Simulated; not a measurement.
Runs of the program on MnRh. Symmetry: P4/mmm, No. 123, tetragonal system. The conventional cell has a = 2.779 Å, b = 2.779 Å, c = 3.560 Å, α = 90.00°, β = 90.00°, γ = 90.00°. Rh (site symmetry 4/mmm) is surrounded by 8 Mn at 2.65 Å and 4 Rh at 2.78 Å. Mn (site symmetry 4/mmm) is surrounded by 8 Rh at 2.65 Å and 4 Mn at 2.78 Å.

```tsv
level	pressure (GPa)	moment (μB)
RPBE	(b)	3.41
LDA	-17.6	3.04
revPBE	(c)	3.38
PBEsol	-9.4	3.24
BLYP	(a)	3.19
```

Alike in all rows: task band structure; potentials or basis all-electron LAPW, scalar-relativistic; spin collinear, ferromagnetic start; cell as given; k mesh 7 × 7 × 6; cutoff (eV) 273; smearing fermi-dirac 0.05 eV; basis error allowed 0.001 eV/atom.

Problem. Estimate the missing entries.

Solution. (a) 7.5; (b) 5.4; (c) 3.9.

Caveats: the k mesh is thin for a metal, which can move the energy by tens of meV per atom.

Runs at the PBE level aren't shown here.

Timing: 5 timed runs behind this (inputs of 2 atoms) took 44 to 98 s of wall time each (median 50 s), on 2 threads of AMD EPYC (Zen 3). Of these: revPBE band structure, 44 s; LDA band structure, 98 s. This isn't a like-for-like benchmark. The hosts were shared, and the program was a development build.
